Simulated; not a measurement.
Cs2Pt (P6_3/mmc) from a database structure, relaxed with r2SCAN in a PAW code. Space group P6_3/mmc (No. 194), hexagonal; conventional cell a = 5.771 Å, c = 7.915 Å, 38.05 Å³ an atom. Cs is surrounded by 5 Pt at 3.33–3.96 Å and 6 Cs at 3.88 Å; Cs is surrounded by 8 Cs at 3.88–3.96 Å and 6 Pt at 3.88 Å; Pt is surrounded by 11 Cs at 3.33–3.96 Å.

The axes x, y and z are those of this cell:
```
Cs Pt
1.0
     5.77088    0.00000    0.00000
    -2.88544    4.99773    0.00000
     0.00000    0.00000    7.91526
Cs Pt
4 2
Direct
  0.66667 0.33333 0.25000
  0.33333 0.66667 0.75000
  0.00000 0.00000 0.00000
  0.00000 0.00000 0.50000
  0.66667 0.33333 0.75000
  0.33333 0.66667 0.25000
```

Unstrained: The PBE gap is indirect, 1.781 eV (Γ to k = (0, 0.279, 0.448)), below the direct gap of 1.821 eV at k = (0, 0.279, 0.448). r2SCAN gives an indirect gap of 2.042 eV, from Γ to k = (0, 0.279, 0.448); the least direct gap is 2.085 eV at k = (0, 0.279, 0.448). Meshes: PBE 6×6×4, r2SCAN 6×6×4. Strains are changes of length per length. After each strain the atoms were relaxed again with r2SCAN within the symmetry that the strain leaves, so tilts or polar shifts that break it weren't tested; points keep the names that they have in the unstrained zone. (Simulation; spin polarisation is off.)

(1) Estimate what biaxial -2.83 % in x and y, z held does to the gap.

(2) Apply isotropic -3.68 % on every length. How far does the gap move, against the unstrained cell?

(3) Apply uniaxial -4.18 % along x, other directions held. How far does the gap move, against the unstrained cell?

(4) Order the strained cells by their r2SCAN gap, smallest first.
A. biaxial -2.83 % in x and y, z held
B. isotropic -3.68 % on every length
C. uniaxial -4.18 % along x, other directions held

## Answers

(1) PBE: the gap goes from 1.781 to 1.843 eV (+0.062 eV); the edges go from Γ → (0, 0.279, 0.448) to Γ → (-0.005, 0.276, 0.448). r2SCAN: the gap goes from 2.042 to 2.112 eV (+0.070 eV); the edges go from Γ → (0, 0.279, 0.448) to Γ → (-0.005, 0.276, 0.448). The r2SCAN energy rises by 11.1 meV an atom.

(2) PBE: the gap goes from 1.781 to 1.889 eV (+0.108 eV); the edges go from Γ → (0, 0.279, 0.448) to Γ → (-0.003, 0.271, 0.456). r2SCAN: the gap goes from 2.042 to 2.147 eV (+0.105 eV); it turns from indirect (Γ → (0, 0.279, 0.448)) to direct (Γ). The r2SCAN energy rises by 30.3 meV an atom.

(3) PBE: the gap goes from 1.781 to 1.795 eV (+0.014 eV); the edges go from Γ → (0, 0.279, 0.448) to Γ → (0, 0.281, 0.438). r2SCAN: the gap goes from 2.042 to 2.061 eV (+0.019 eV); the edges go from Γ → (0, 0.279, 0.448) to Γ → (0, 0.281, 0.438). The r2SCAN energy rises by 7.1 meV an atom.

(4) C (2.06 eV), A (2.11 eV), B (2.15 eV).

Spin-orbit coupling is left out, which matters wherever the heavy atoms make up the band edges.

Where an edge lies off the special points, it is a point of the mesh or the k point where a search put PBE's edge or least direct gap, reused for the other functionals, whose own edges may lie a little apart.

Coordinates of k points refer to the reciprocal vectors of the primitive cell of the runs.

Wall times with 6 atoms in the input: PBE single point (4 runs), 9 to 13 s each; r2SCAN single point (4 runs), 15 to 26 s each. They ran on 4 threads of Intel Xeon at 2.5 GHz (Skylake/Cascade Lake). Launch command: `dft run input.yaml --threads 4 --pin off --max-ram 4608MiB --backend cpu --events-out ev --progress --plain --runs-dir out`. The times give a sense of scale, and aren't a controlled comparison. The hosts were shared with other jobs. The program was a development build.
